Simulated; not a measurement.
# Na4IrO4: one candidate structure, part 2 of 2

Aim: relax Na4IrO4 from this start, structure listed in a database for this formula (I4/m, No. 87), and see where it ends.

DFT PBE, scalar-relativistic, plane waves, PAW.

### Step 4. Variant: xc pbesol, occupations.method tetrahedron_uncorrected, total_charge 1, ecutwfc left out, width left out

File input.yaml:

```yaml
crystal:
  lattice:
    - [-3.6309330763, 3.6309330763, 2.3792414752]
    - [3.6309330763, -3.6309330763, 2.3792414752]
    - [3.6309330763, 3.6309330763, -2.3792414752]
  atoms:
    - { symbol: Na, position: [0.5964223962, 0.1974401585, 0.7938625547] }
    - { symbol: Na, position: [0.4035776038, 0.8025598415, 0.2061374453] }
    - { symbol: Na, position: [0.1974401585, 0.4035776038, 0.6010177623] }
    - { symbol: Na, position: [0.8025598415, 0.5964223962, 0.3989822377] }
    - { symbol: Ir, position: [0.0, 0.0, 0.0], spin: 1.25 }
    - { symbol: O, position: [0.2529927576, 0.0815295349, 0.3345222925], spin: 0.31 }
    - { symbol: O, position: [0.7470072424, 0.9184704651, 0.6654777075], spin: 0.31 }
    - { symbol: O, position: [0.0815295349, 0.7470072424, 0.8285367774], spin: 0.31 }
    - { symbol: O, position: [0.9184704651, 0.2529927576, 0.1714632226], spin: 0.31 }
kpoints:
  mp_grid: { grid: [10, 10, 10] }
hamiltonian:
  xc: pbesol
scf:
  occupations: { method: tetrahedron_uncorrected }
output:
  forces: true
  eigenvalues: true
  stress: true
magnetization:
  spin_polarized: true
total_charge: 1
```

The run is started by

```console
> dft run input.yaml --threads 1 --pin off --max-ram 2560MiB --backend cpu --events-out ev --progress --plain --runs-dir out
```

The program printed:

```text
Warning: RAYON_NUM_THREADS=1 ignored (pool sized by the plan → 1); use --threads N
Engine: dft, x86_64-unknown-linux-gnu
Pseudopotentials: kind: paw
Pseudopotential: Na, paw, valence charge 9, recommended cutoff 420 eV (normal), Na.paw
Pseudopotential: Ir, paw, valence charge 17, recommended cutoff 420 eV (normal), Ir.paw
Pseudopotential: O, paw, valence charge 6, recommended cutoff 420 eV (normal), O.paw
Functional definition: PBEsol
  exchange = pbesol_x
  correlation = pbesol_c
Crystal: 9 atoms, lattice volume = 125.469 Å³
Basis set: ecut = 420 eV, 2471 PW (Γ), exchange–correlation on 80×80×80 points (8 copies of the dense FFT grid, shifted against one another)
Bands: 49, of which v1, the nominal top of the filled ones, is band 38 counted from 1 (37 counted from 0)
Symmetry: 8 space group operations
Space group: I4/m (ITA 87), of the structure as read, at distance tolerance 5.0e-5 Å
Magnetic group: BNS 87.75 (UNI 735), of the structure as read, at distance tolerance 5.0e-5 Å
k-points: 144 of 1000
Non-local potential: Na, projectors of the file, l = 0: 3, l = 1: 2, l = 2: 1
Non-local potential: Ir, projectors of the file, l = 0: 3, l = 1: 2, l = 2: 2, l = 3: 1
Non-local potential: O, projectors of the file, l = 0: 2, l = 1: 2, l = 2: 1
PAW form: soft (Blöchl's): semilocal exchange-correlation on the pseudo side does not see the compensation charge
PAW frozen core: Na, regenerated for the run's functional, and the local potential with it (the file was generated under x = pbe(κ = 0.804, μ = 0.2195149727645171), c = pbe(β = 0.06672455060314922))
PAW frozen core: Ir, regenerated for the run's functional, and the local potential with it (the file was generated under x = pbe(κ = 0.804, μ = 0.2195149727645171), c = pbe(β = 0.06672455060314922))
PAW frozen core: O, regenerated for the run's functional, and the local potential with it (the file was generated under x = pbe(κ = 0.804, μ = 0.2195149727645171), c = pbe(β = 0.06672455060314922))
PAW one-centre angular grid: Na, 110 points (default); XC on 64 Gauss nodes
PAW one-centre angular grid: Ir, 590 points (default); XC on 64 Gauss nodes
PAW one-centre angular grid: O, 110 points (default); XC on 64 Gauss nodes
Initial density: superposition of atomic densities (chi_scale 0.1, normalization cell, long waves kept (reshape's long-wave potential 0.04 eV rms))
Starting moments: Σ|m| = 2.49 μB on 5 of 9 sites
Initial wavefunctions: pseudopotential atomic-orbital guess
Functional: x = pbesol(κ = 0.804, μ = 0.12345679012345678), c = pbesol(β = 0.046)
SCF iter   1: F=—  HF=-19958.662362 eV  |F-HF|=—  |Δ(HF+E_count)|=         —  Δρ=6.06e-2 (↑6.06e-2 ↓5.69e-2)  dr2=1.39e1  dr2_m=3.73e-1  M=2.000 μB ∫|m|=2.084 μB  β_m=0.30  ethr=3.10e-3  ⟨swp⟩=6.0  Hψ=47971  notcnv=0  defer=1
preconditioner: auto → Resta (q_TF=auto, 2.510 Å⁻¹)  ε∞=4.0  [insulator: Δε(μ)=0.130 eV  Ē_g=11.540 eV  n_scr=36 (ndim 8)  ℏωp=19.9 eV  f_vac=0.000  ε∞_Penn≈4.0]
spin=Collinear: Resta preconditioning applied to the charge; magnetization (m = ρ↑ − ρ↓) channel mixes plain (no charge-response kernel on spin).
SCF iter   2: F=—  HF=-19955.204511 eV  |F-HF|=—  |Δ(HF+E_count)|=    3.46e0  Δρ=3.72e-2 (↑3.72e-2 ↓3.64e-2)  dr2=5.26e0  dr2_m=1.94e-1  M=2.000 μB ∫|m|=2.083 μB  β_m=0.30  ethr=3.10e-3  ⟨swp⟩=2.0  Hψ=26602  notcnv=0  defer=1625
SCF iter   3: F=—  HF=-19953.197449 eV  |F-HF|=—  |Δ(HF+E_count)|=    2.01e0  Δρ=1.49e-2 (↑1.38e-2 ↓1.49e-2)  dr2=5.67e-1  dr2_m=1.07e-1  M=2.000 μB ∫|m|=2.082 μB  β_m=0.30  ethr=3.10e-3  ⟨swp⟩=3.0  Hψ=25293  notcnv=0  defer=1623
SCF iter   4: F=—  HF=-19953.062596 eV  |F-HF|=—  |Δ(HF+E_count)|=   1.35e-1  Δρ=9.46e-3 (↑9.18e-3 ↓9.46e-3)  dr2=1.44e-1  dr2_m=5.77e-2  M=2.000 μB ∫|m|=2.089 μB  β_m=1.00  ethr=7.47e-4  ⟨swp⟩=2.3  Hψ=18261  notcnv=0  defer=1559
SCF iter   5: F=—  HF=-19953.062898 eV  |F-HF|=—  |Δ(HF+E_count)|=   3.02e-4  Δρ=2.71e-3 (↑2.71e-3 ↓2.42e-3)  dr2=1.80e-2  dr2_m=8.71e-4  M=2.000 μB ∫|m|=2.115 μB  β_m=1.00  ethr=1.90e-4  ⟨swp⟩=2.0  Hψ=24532  notcnv=0  defer=1559
SCF iter   6: F=—  HF=-19953.076342 eV  |F-HF|=—  |Δ(HF+E_count)|=   1.34e-2  Δρ=8.84e-4 (↑8.72e-4 ↓8.84e-4)  dr2=2.68e-3  dr2_m=9.35e-5  M=2.000 μB ∫|m|=2.120 μB  β_m=0.30  ethr=2.37e-5  ⟨swp⟩=2.9  Hψ=21809  notcnv=0  defer=1559
SCF iter   7: F=—  HF=-19953.079478 eV  |F-HF|=—  |Δ(HF+E_count)|=   3.14e-3  Δρ=5.17e-4 (↑5.17e-4 ↓4.70e-4)  dr2=6.68e-4  dr2_m=6.54e-5  M=2.000 μB ∫|m|=2.120 μB  β_m=0.30  ethr=3.53e-6  ⟨swp⟩=2.0  Hψ=18857  notcnv=0  defer=1559
SCF iter   8: F=—  HF=-19953.080747 eV  |F-HF|=—  |Δ(HF+E_count)|=   1.27e-3  Δρ=2.74e-4 (↑2.58e-4 ↓2.74e-4)  dr2=1.35e-4  dr2_m=4.24e-5  M=2.000 μB ∫|m|=2.120 μB  β_m=0.30  ethr=8.78e-7  ⟨swp⟩=2.2  Hψ=24183  notcnv=0  defer=1559
SCF iter   9: F=—  HF=-19953.081354 eV  |F-HF|=—  |Δ(HF+E_count)|=   6.06e-4  Δρ=2.22e-4 (↑1.88e-4 ↓2.22e-4)  dr2=3.95e-5  dr2_m=3.10e-5  M=2.000 μB ∫|m|=2.120 μB  β_m=0.30  ethr=1.78e-7  ⟨swp⟩=2.8  Hψ=23098  notcnv=0  defer=1559
SCF iter  10: F=—  HF=-19953.081597 eV  |F-HF|=—  |Δ(HF+E_count)|=   2.44e-4  Δρ=1.48e-4 (↑1.48e-4 ↓1.43e-4)  dr2=5.15e-6  dr2_m=2.18e-5  M=2.000 μB ∫|m|=2.120 μB  β_m=0.30  ethr=5.19e-8  ⟨swp⟩=2.9  Hψ=26821  notcnv=0  defer=1559
Mixer restart at iter 10: flushing history
spin-set hold released at iteration 10 (site moments contracting): the magnetisation degrees of freedom join the quasi-Newton model from the next iteration; the mixer history was flushed
SCF iter  11: F=—  HF=-19953.081730 eV  |F-HF|=—  |Δ(HF+E_count)|=   1.33e-4  Δρ=1.21e-4 (↑1.21e-4 ↓1.21e-4)  dr2=3.43e-6  dr2_m=1.55e-5  M=2.000 μB ∫|m|=2.121 μB  β_m=0.65  ethr=6.77e-9  ⟨swp⟩=2.2  Hψ=25254  notcnv=0  defer=1559
SCF iter  12: F=—  HF=-19953.081875 eV  |F-HF|=—  |Δ(HF+E_count)|=   1.45e-4  Δρ=4.88e-5 (↑4.88e-5 ↓2.10e-5)  dr2=4.86e-6  dr2_m=6.31e-7  M=2.000 μB ∫|m|=2.121 μB  β_m=0.65  ethr=4.51e-9  ⟨swp⟩=3.1  Hψ=28256  notcnv=0  defer=1559
SCF iter  13: F=—  HF=-19953.081876 eV  |F-HF|=—  |Δ(HF+E_count)|=   1.40e-6  Δρ=3.85e-5 (↑1.19e-5 ↓3.85e-5)  dr2=2.94e-6  dr2_m=5.22e-7  M=2.000 μB ∫|m|=2.121 μB  β_m=0.66  ethr=4.51e-9  ⟨swp⟩=2.9  Hψ=19707  notcnv=0  defer=1559
SCF iter  14: F=—  HF=-19953.081876 eV  |F-HF|=—  |Δ(HF+E_count)|=   1.06e-7  Δρ=1.27e-5 (↑4.23e-6 ↓1.27e-5)  dr2=2.73e-7  dr2_m=6.25e-8  M=2.000 μB ∫|m|=2.121 μB  β_m=0.77  ethr=3.87e-9  ⟨swp⟩=2.0  Hψ=15941  notcnv=0  defer=1559
iter 15 met the thresholds in force, and the SCF goes on: an eigenvalue changes by 150.69 meV, over its tolerance of 10.00 meV (output.eigenvalues, Limitations)
SCF iter  15: F=-19953.081876 eV  HF=-19953.081876 eV  |F-HF|=2.84e-9  |Δ(HF+E_count)|=   1.30e-8  Δρ=2.24e-6 (↑1.22e-6 ↓2.24e-6)  dr2=9.83e-9  dr2_m=2.41e-9  M=2.000 μB ∫|m|=2.121 μB  β_m=0.77  ethr=1.32e-10  ⟨swp⟩=8.3  Hψ=51792  notcnv=0
iter 16 met the thresholds in force, and the SCF goes on: an eigenvalue changes by 150.69 meV, over its tolerance of 10.00 meV (output.eigenvalues, Limitations)
SCF iter  16: F=-19953.081876 eV  HF=-19953.081876 eV  |F-HF|=4.87e-10  |Δ(HF+E_count)|=   2.72e-9  Δρ=4.63e-7 (↑3.37e-7 ↓4.63e-7)  dr2=6.58e-10  dr2_m=9.69e-11  M=2.000 μB ∫|m|=2.121 μB  β_m=0.88  ethr=1.29e-11  ⟨swp⟩=1.0  Hψ=39608  notcnv=0
SCF iter  17: F=-19953.081876 eV  HF=-19953.081876 eV  |F-HF|=2.18e-11  |Δ(HF+E_count)|=  6.58e-10  Δρ=9.68e-8 (↑6.12e-8 ↓9.68e-8)  dr2=4.29e-11  dr2_m=1.16e-12  M=2.000 μB ∫|m|=2.121 μB  ethr=1.00e-12  ⟨swp⟩=1.0  Hψ=34658  notcnv=0
SCF 1 converged in 17 iterations: F = -19953.081876 eV  dr2 = 4.29e-11
SCF converged after 17 iterations
an eigenvalue changed by more than its tolerance at an iteration that met the thresholds in force, so the SCF went on 2 times: the last check found none over its tolerance
Magnetization: 2.0000 μB (39.0000 up, 37.0000 down)
Absolute magnetization: 2.1235 μB (∫|ρ↑−ρ↓|, with the PAW one-centre terms)
Spin contamination: 0.0055 ħ² per cell (⟨S²⟩ above its minimum at these occupations)
Per-site moments (μB) at R_I (Å): [(0.0016584790203371792, 0.9496312043773985), (0.001658479020337326, 0.9496312043773982), (0.0016584790203372885, 0.9496312043773985), (0.0016584790203370862, 0.9496312043773982), (0.7041798325325734, 0.7962247143830485), (0.2077163233240173, 0.7962247143830488), (0.20771632332401735, 0.7962247143830485), (0.20771632332401735, 0.7962247143830485), (0.2077163233240174, 0.7962247143830489)]
Free energy (F): -19953.081876 eV
Harris-Foulkes:  -19953.081876 eV  (|F-HF|=2.18e-11)
Internal energy: -19953.081876 eV  (E = F + TS)
E sigma→0 (E₀):  -19953.081876 eV
Fermi energy:    5.555484 eV
--- Per-component energies (eV) ---
  E_band       = -1197.380555
  E_kinetic    = 1778.747292
  E_local      = -8257.749665  (includes V_loc(G=0)·N_el)
  E_nonlocal   = 730.809831
  E_hartree    = 2967.067854
  E_xc         = -699.333082
  E_vxc        = -856.124471  (∫ρ·V_xc dr)
  E_paw        = -10706.973928  (= ΣΔE_a)
  E_vpaw       = -527.208776  (= ΣTr[D̂ρ^β])
  E_aug_tail   = 0.009770  (compensation charges beyond the density's cutoff)
  E_ewald      = -5766.285161
  E_core_change = 0.625211  (= ΣΔE_core)
  E_smearing   = -0.000000  (= −TS)
  E_closure    = 0.000000  (closes the sum)
  E_deformation_potential = 14.233162  (in the stress; not in F)
  Σ components = -19953.081876   (vs F -19953.081876, Δ=0.00e0)
--- Forces (eV/Å), atoms counted from 1 ---
  atom   1  Na     0.02584022    -0.02337946    -0.00000000
  atom   2  Na    -0.02584022     0.02337946    -0.00000000
  atom   3  Na     0.02337946     0.02584022     0.00000000
  atom   4  Na    -0.02337946    -0.02584022     0.00000000
  atom   5  Ir     0.00000000     0.00000000    -0.00000000
  atom   6  O     -0.55926058    -1.86085221     0.00000000
  atom   7  O      0.55926058     1.86085221     0.00000000
  atom   8  O      1.86085221    -0.55926058     0.00000000
  atom   9  O     -1.86085221     0.55926058     0.00000000
  max |Σ_I F_I| component: 4.34e-19 eV/Å
--- Stress (GPa, compression-positive) ---
       -4.520239      -0.000000       0.000000
        0.000000      -4.520239      -0.000000
        0.000000       0.000000       5.183757
  P = ⅓ Tr σ = -1.2856 GPa (-12.856 kbar)
--- Band table (eV; the first three rows and the last of 288) ---
  k-point 0 ↑: bands = ["-88.1875", "-45.2863", "-45.2863", "-44.3475", "-43.8844", "-43.8720", "-43.8720", "-43.8718", "-16.0649", "-16.0495", "-16.0328", "-16.0328", "-16.0022", "-15.9851", "-15.9783", "-15.9783", "-15.9660", "-15.9473", "-15.9473", "-15.9223", "-12.3103", "-11.7425", "-11.2285", "-11.2285", "-0.2653", "0.0011", "0.2241", "1.0036", "1.0036", "2.5727", "2.5727", "3.0048", "3.2794", "3.3231", "4.0097", "4.0097", "4.1826", "5.3545", "5.3545", "5.7186", "8.9087", "10.1398", "12.8813", "12.8813", "12.9944", "13.6108", "14.8339", "15.7048", "16.5353"]
  k-point 1 ↑: bands = ["-88.1875", "-45.2863", "-45.2863", "-44.3475", "-43.8842", "-43.8726", "-43.8720", "-43.8715", "-16.0657", "-16.0499", "-16.0331", "-16.0288", "-16.0037", "-15.9907", "-15.9784", "-15.9723", "-15.9657", "-15.9502", "-15.9466", "-15.9227", "-12.2969", "-11.7455", "-11.2416", "-11.2270", "-0.2602", "0.0006", "0.2447", "0.9983", "1.0207", "2.5439", "2.5952", "2.9691", "3.2761", "3.3355", "3.9463", "3.9803", "4.2138", "5.3435", "5.3760", "5.7324", "9.0086", "10.1277", "12.6944", "12.9134", "13.0127", "13.7621", "14.8624", "15.7496", "16.5204"]
  k-point 2 ↑: bands = ["-88.1875", "-45.2864", "-45.2863", "-44.3475", "-43.8835", "-43.8735", "-43.8720", "-43.8712", "-16.0668", "-16.0494", "-16.0334", "-16.0200", "-16.0082", "-15.9977", "-15.9785", "-15.9666", "-15.9639", "-15.9567", "-15.9448", "-15.9240", "-12.2603", "-11.7528", "-11.2777", "-11.2232", "-0.2488", "-0.0013", "0.3063", "0.9846", "1.0679", "2.4735", "2.6537", "2.8715", "3.2626", "3.3725", "3.7895", "3.9216", "4.2698", "5.3139", "5.4297", "5.7673", "9.2844", "10.1071", "12.3350", "12.9945", "13.0610", "13.9877", "14.9396", "15.8023", "16.4053"]
  k-point 143 ↓: bands = ["-87.6310", "-44.6924", "-44.6924", "-43.8755", "-43.8737", "-43.8737", "-43.8715", "-43.4923", "-16.0723", "-16.0596", "-16.0172", "-16.0166", "-16.0166", "-15.9841", "-15.9841", "-15.9583", "-15.9561", "-15.9424", "-15.9424", "-15.9361", "-11.7537", "-11.4213", "-10.9621", "-10.9621", "-0.1704", "0.5265", "0.6299", "1.9711", "1.9711", "2.8243", "2.8696", "2.8696", "3.5031", "3.6953", "3.6953", "4.1712", "4.6348", "6.2196", "6.4415", "6.4415", "9.7670", "11.7883", "11.9017", "11.9017", "13.2561", "13.5588", "15.4281", "15.5290", "15.7390"]
```

Run time: 3.4 min. Hardware: 1 thread of Intel Xeon Platinum 8375C at 2.90GHz (Ice Lake), shared host; peak memory 1.3 GiB.

```tsv
run	ending	energy change	pressure (GPa)	gap (eV)	abs. moment (μB)	force (eV/Å)	cycles	time
step 3	converged	-	0.0	0.43	3.14	0.00	-	21 min
variant	converged	not comparable	-1.3	0.16	2.12	1.94	17	3.4 min
```

After a change of functional and charge the difference of the totals has no physical meaning; the pressure goes from 0.0 to -1.3 GPa, the gap on the mesh goes from 0.43 to 0.16 eV, the absolute moment goes from 3.14 to 2.12 μB and the largest force goes from 0.00 to 1.94 eV/Å. The smearing changed too.

### Step 5. Second relaxation

File input.yaml:

```yaml
crystal:
  lattice:
    - [-3.6309330763, 3.6309330763, 2.3792414752]
    - [3.6309330763, -3.6309330763, 2.3792414752]
    - [3.6309330763, 3.6309330763, -2.3792414752]
  atoms:
    - { symbol: Na, position: [0.5964223962, 0.1974401585, 0.7938625547] }
    - { symbol: Na, position: [0.4035776038, 0.8025598415, 0.2061374453] }
    - { symbol: Na, position: [0.1974401585, 0.4035776038, 0.6010177623] }
    - { symbol: Na, position: [0.8025598415, 0.5964223962, 0.3989822377] }
    - { symbol: Ir, position: [0.0, 0.0, 0.0], spin: 1.26 }
    - { symbol: O, position: [0.2529927576, 0.0815295349, 0.3345222925], spin: 0.3 }
    - { symbol: O, position: [0.7470072424, 0.9184704651, 0.6654777075], spin: 0.3 }
    - { symbol: O, position: [0.0815295349, 0.7470072424, 0.8285367774], spin: 0.3 }
    - { symbol: O, position: [0.9184704651, 0.2529927576, 0.1714632226], spin: 0.3 }
basis:
  ecutwfc: 420
kpoints:
  mp_grid: { grid: [10, 10, 10] }
hamiltonian:
  xc: pbe
scf:
  occupations: { method: gaussian, width: 0.02 }
output:
  forces: true
  stress: true
  eigenvalues: true
  populations: true
magnetization:
  spin_polarized: true
relax:
  adjacent_minimum: "off"
  f_tol: 0.01
  max_steps: 80
  cell: { stress_tol: 0.05 }
```

The run is started by

```console
> dft run input.yaml --threads 1 --pin off --max-ram 2560MiB --backend cpu --events-out ev --progress --plain --runs-dir out
```

The program printed, cut to the lines that bear on the results:

```text
Warning: RAYON_NUM_THREADS=1 ignored (pool sized by the plan → 1); use --threads N
[...]
[... 5 set-up lines as earlier in the session ...]
[...]
Crystal: 9 atoms, lattice volume = 125.469 Å³
[...]
    - { symbol: O, position: [0.918470465075, 0.252992757575, 0.1714632226499999] }
--- Löwdin populations: 9 sites ---
  site symbol       q [e]    m [muB]
     0     Na      8.2831    -0.0001
     1     Na      8.2831    -0.0001
     2     Na      8.2831    -0.0001
     3     Na      8.2831    -0.0001
     4     Ir     15.8388     1.6122
     5      O      6.9239     0.3470
     6      O      6.9239     0.3470
     7      O      6.9239     0.3470
     8      O      6.9239     0.3470
  spilling = 0.004325 (of n_electrons = 77.000000)
```

Run time: 5.1 min. Hardware: 1 thread of Intel Xeon Platinum 8375C at 2.90GHz (Ice Lake), shared host; peak memory 1.3 GiB.

Relaxation path:

| step | E - E(step 1) (eV/cell) | largest force component (eV/Å) | pressure (GPa) | volume (Å³) |
| --- | --- | --- | --- | --- |
| 1 | 0.0000 | 0.0007 | 0.02 | 125.47 |
| 2 | 0.0000 | 0.0007 | 0.02 | 125.47 |

Step 1 is the start. Step 2 repeats the geometry before it on a plane-wave basis chosen anew for that cell, so its energy need not be comparable with the rows above.

Lengths and angles in the start's conventional setting:

|  | before | after | change |
| --- | --- | --- | --- |
| a (Å) | 7.262 | 7.262 | 0.0 % |
| b (Å) | 7.262 | 7.262 | 0.0 % |
| c (Å) | 4.758 | 4.758 | 0.0 % |
| volume (Å³/atom) | 13.94 | 13.94 | 0.0 % |
| shortest distance (Å) | 1.930 | 1.930 | 0.0 % |
| space group (0.01 Å) | I4/m | I4/m | same |

Forces and stress were held to the start's 8 operations: a distortion of lower symmetry was not tested.

Site by site:

```tsv
atom	moment in the atom's sphere (μB)	Löwdin electrons
Na1	0.00	8.28
Na2	0.00	8.28
Na3	0.00	8.28
Na4	0.00	8.28
Ir5	1.15	15.84
O6	0.28	6.92
O7	0.28	6.92
O8	0.28	6.92
O9	0.28	6.92
```

The Löwdin counts miss 0.33 of the 77 electrons, which the atomic orbitals do not span, so they are no charges.

### Step 6. Results

What follows sums up all 2 parts. Changes of volume or cell count from the first structure of part 1.

Formation energies count from the elements, computed with the same settings in runs not shown here.

```
                          quantity                                                                      value
               cell (conventional)  a = 7.262 Å, b = 7.262 Å, c = 4.758 Å, α = 90.00°, β = 90.00°, γ = 90.00°
                       space group                                                              I4/m (No. 87)
                            volume                                                              13.94 Å³/atom
                   gap on the mesh                                                                    0.43 eV
formation energy from the elements                                                             -1.264 eV/atom
                    largest moment                                                                    1.15 μB
```

What this shows: The space group stayed I4/m, and from the first guess the volume went from 13.09 to 13.94 Å³/atom. With -1.26 eV/atom it lies under the elements, which doesn't yet make it stable against other compounds of them. Spin-orbit coupling is left out, which matters for the bands of Ir.

These are semilocal Kohn-Sham gaps, which aren't the measured quantity. Such gaps usually fall short of the measured ones. In a charged cell the pressure and stress hold a term of the neutralising background, so they aren't those of the solid.
